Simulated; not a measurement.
A crystal relaxed with r2SCAN in a plane-wave code has space group Pnma (No. 62) and a = 10.075 Å, b = 6.632 Å, c = 9.672 Å.

```csv
atom,site,x,y,z
Xx,4c,0.1850,0.2500,0.4592
Br,4c,0.8241,0.2500,0.3830
Br,4c,0.6254,0.2500,0.5629
Br,4c,0.4420,0.2500,0.7378
```

r2SCAN gives an indirect gap of 2.48 eV, from Y–Γ (0.17 of the way from Y) to Γ–Z (0.92 of the way from Γ); the least direct gap is 2.54 eV at Y–Γ (0.20 of the way from Y). The lowest empty level at X lies only 21 meV higher, so the place of the conduction bottom isn't settled. HSE06 gives an indirect gap of 3.32 eV, from Y–Γ (0.17 of the way from Y) to Γ–Z (0.92 of the way from Γ); the least direct gap is 3.40 eV at Y–Γ (0.20 of the way from Y). The lowest empty level at X lies only 25 meV higher, so the place of the conduction bottom isn't settled. Meshes: r2SCAN 4×4×4, HSE06 2×2×2. r2SCAN's ε∞ is 3.8, 2.5 and 3.5 along x, y and z.

**Question.** Which element is Xx?
A. K
B. Cs
C. Rb
D. Li

**Answer.** B. Xx is Cs: CsBr3 (Pnma) from a database of computed structures. Around Cs lie 10 Br at 3.59–4.15 Å; around Br lie 1 Br at 2.65 Å and 4 Cs at 3.59–3.71 Å; around Br lie 2 Br at 2.51–2.65 Å and 2 Cs at 3.83 Å; around Br lie 1 Br at 2.51 Å and 4 Cs at 3.74–4.15 Å.

Calculated for a static, non-magnetic cell.

The runs are scalar-relativistic, without spin-orbit coupling.

Where an edge lies off the special points, it is a point of the mesh or the k point where a search put PBE's edge or least direct gap, reused for the other functionals, whose own edges may lie a little apart.

The meshes of the hybrids are coarse, so their gaps aren't converged to the digits shown.

For a response run the program warns that the ground state's bands aren't all converged, so ε∞ carries an extra error.

Timing: 7 timed runs behind this (inputs of 16 atoms) needed 10 s to 2 min of wall time each (median 22 s), on one NVIDIA H100 GPU, with 2 threads of AMD EPYC 7R13 (Zen 3). Among them: PBE band structure, 10 s; r2SCAN single point, 11 s; r2SCAN relaxation, 17 s; PBE relaxation, 22 s; HSE06 single point, 93 s. The times give a sense of scale, and aren't a controlled comparison. The hosts were shared, and the program was a development build.
